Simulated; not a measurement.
**Cu2O under strain: Electric field gradients**

The cell is an entry of the Crystallography Open Database (COD), relaxed with PBE at fixed cell and then changed (z stretched by 3 %, ions relaxed).

```cif
data_structure
_symmetry_space_group_name_H-M 'P 1'
_symmetry_Int_Tables_number 1
_cell_length_a 4.2685
_cell_length_b 4.2685
_cell_length_c 4.3966
_cell_angle_alpha 90.000
_cell_angle_beta 90.000
_cell_angle_gamma 90.000
_cell_volume 80.11
loop_
_atom_site_label
_atom_site_type_symbol
_atom_site_fract_x
_atom_site_fract_y
_atom_site_fract_z
_atom_site_occupancy
Cu1 Cu 0.25000 0.25000 0.25000 1
Cu2 Cu 0.25000 0.75000 0.75000 1
Cu3 Cu 0.75000 0.75000 0.25000 1
Cu4 Cu 0.75000 0.25000 0.75000 1
O5 O 0.00000 0.00000 0.00000 1
O6 O 0.50000 0.50000 0.50000 1
```

Sites (sets of like atoms) are named by element and the number of their first atom in this list.

All values are calculated (DFT, PBE, plane waves and PAW, scalar-relativistic, 420 eV cutoff, Γ-centred 7×7×7 k-points, Fermi–Dirac smearing 0.02 eV), not measured.

C_Q = eQV_zz/h, which is 24.18 MHz for Q = 1 b and V_zz = 10²¹ V/m²; η = (V_xx − V_yy)/V_zz.

⁶³Cu: I = 3/2, Q = -220.0 mb; O-17: I = 5/2, Q = -25.58 mb. Q values from Pyykkö, Mol. Phys. 116, 1328 (2018).

**Question.** What field gradients does the calculation give at each kind of site?

**Answer.** 

| site | atoms (order as listed) | first shell | V_xx, V_yy, V_zz (10²¹ V/m²) | η | C_Q (MHz) |
| --- | --- | --- | --- | --- | --- |
| Cu | 1, 2, 3, 4 | 2 O at 1.87 Å, angle 180° | 2.25, 2.41, -4.66 | 0.03 | 24.8 |
| O | 5, 6 | 4 Cu at 1.87 Å | -0.18, -0.18, 0.35 | 0.00 | -0.217 |

An axis of threefold or higher order runs through O, so V_zz lies along it and η is zero. At Cu V_zz points along the line of its two bonds (within 1°).

Semilocal functionals underestimate gradients at Cu(I) with two or three neighbours, in Cu₂O by a fifth to nearly a half. With a gap of 0.4 eV on this mesh, small gradients can still move by 0.1 × 10²¹ V/m² or more as the k-mesh gets denser.

Timing: the run behind this (6 atoms in its input) took 8.5 s (wall time) on one thread of Intel Xeon 6975P-C (Granite Rapids), with a peak memory of 0.49 GiB. Launch command: `dft run input.yaml --threads 1 --pin off --max-ram 3072MiB --backend cpu --events-out ev --progress --plain --runs-dir out`. The host was shared, so the time is rough. The program was a development build.
